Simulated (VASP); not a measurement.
CsBr: relaxation of cell and atoms with MS2

CsBr:

```
CELL_PARAMETERS angstrom
4.32562 0.00000 0.00000
0.00000 4.32562 0.00000
0.00000 0.00000 4.32562
ATOMIC_POSITIONS crystal
Cs 0.00000 0.00000 0.00000
Br 0.50000 0.50000 0.50000
```

The cell comes from a database or a generator and needn't be the stable form of this composition.

| Property | Result |
| --- | --- |
| Program | VASP 6.6.1 |
| Task | relaxation of cell and atoms |
| Functional | MS2 |
| Potentials or basis | VASP PAW PBE potentials, release 64 (Cs_sv, Br) |
| Cutoff | 600 eV |
| k mesh | 6 × 6 × 6 |
| Occupations | gaussian, width 0.05 eV |
| Spin | no spin polarisation |
| Further INCAR settings | ALGO = Normal; EDIFF = 1e-06; IBRION = 2; EDIFFG = -0.02; NSW = 40; ISIF = 3 |

| Item | Value |
| --- | --- |
| Pressure after relaxing | 0.0 GPa |
| Band gap on the k mesh | 5.21 eV, indirect (least direct gap 5.22 eV) |

Final structure:
```
Cs Br
1.0
     4.32562    0.00000    0.00000
     0.00000    4.32562    0.00000
     0.00000    0.00000    4.32562
Cs Br
1 1
Direct
  0.00000 0.00000 0.00000
  0.50000 0.50000 0.50000
```

Levels at points of the mesh, in eV from the valence-band top:
| k point | band 5 | band 6 | band 7 | band 8 | band 9 | band 10 | band 11 | band 12 |
| --- | --- | --- | --- | --- | --- | --- | --- | --- |
| (0.00, 0.00, 0.00) | -6.55 | -0.01 | -0.01 | -0.01 | 5.21 | 5.38 | 5.38 | 9.70 |
| (0.50, 0.00, 0.00) | -6.46 | -1.22 | -0.19 | -0.19 | 6.36 | 7.73 | 8.28 | 8.88 |
| (0.50, 0.50, 0.00) | -6.40 | -0.57 | -0.57 | 0.00 | 5.80 | 6.10 | 7.80 | 7.80 |
| (0.50, 0.50, 0.50) | -6.92 | -1.09 | -1.09 | -1.09 | 8.75 | 8.75 | 8.75 | 9.61 |

Run time: 76 s on 1 thread of Intel(R) Xeon(R) Platinum 8488C (Sapphire Rapids), on a shared host, peak memory 0.22 GiB.

Caveat: the relaxation stopped at its first step, so nothing moved; the PAW data sets were made with another functional, which shifts forces and pressure a little; spin-orbit coupling is left out, which moves the levels of the heavy elements. A k mesh can miss the band edges.
